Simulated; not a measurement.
# Stress against strain in Se

```xyz
6
Lattice="5.6810 3.2799 1.4763 -5.6810 3.2799 1.4763 0.0000 -6.5599 1.4763" Properties=species:S:1:pos:R:3 pbc="T T T"
Se    0.6712   -4.5696    2.0098
Se    3.6218    2.8661    2.0098
Se   -4.2930    1.7035    2.0098
Se   -0.6712    4.5696    2.4192
Se   -3.6218   -2.8661    2.4192
Se    4.2930   -1.7035    2.4192
```

Atom numbers follow the list: Se1, Se2, Se3, Se4, Se5, Se6.

Conventional cell: a = 11.362 Å, b = 11.362 Å, c = 4.429 Å, α = 90.00°, β = 90.00°, γ = 120.00°. Se (atom 1) is surrounded by 2 Se at 2.36 Å.

The cell is COD entry 9013138, as deposited and not checked against the literature; nothing was relaxed.

Level of theory: DFT, PBE, all-electron LAPW, scalar-relativistic.

The runs use a Γ-centred 6×6×6 k mesh, Fermi–Dirac smearing of 0.01 eV, basis error target 1 meV/atom, no spin polarisation.

The strain is applied along the Cartesian axes of the cell as listed (the other components stay zero). Fractional coordinates are held (clamped ions).

σ is the change of stress from the unstrained cell, whose pressure is 2.68 GPa (positive in compression); in σ tension is positive, so slopes are stress–strain coefficients at that pressure.

Only quantities that a quadratic follows smoothly over the whole series are listed; rougher ones are left out.

```csv
εxx = εyy,σzz (GPa),σxx (GPa)
-0.0300,-2.74,-5.95
-0.0200,-1.71,-3.77
0.0000,0.00,0.00
0.0100,0.71,1.62
0.0200,1.34,3.09
0.0300,1.90,4.42
```

Q: Fit the series and read off the stiffness at zero strain.

A: Least-squares fits y = p0 + p1 x + p2 x² to the rows give σzz (GPa): p1 = 77, p2 = -460; σxx (GPa): p1 = 172, p2 = -840. So C13 + C23 = 77 GPa and C11 + C12 = 172 GPa, for these axes.

Q: One run, at εxx = εyy = -0.0100, is withheld. Predict its row.

A: The fits give -0.82, -1.81; the run gave -0.81, -1.79.

Time and hardware: 7 timed runs behind this (inputs of 6 atoms) needed 71 s to 2.3 min of wall time each (median 1.8 min), on 2 threads of various Arm Neoverse and Intel Xeon processors. Launch command: `dft run input.yaml --threads 2 --pin off --max-ram 6144MiB --backend cpu --events-out ev --progress --plain --runs-dir out`. The hosts were shared, and the program was a development build.
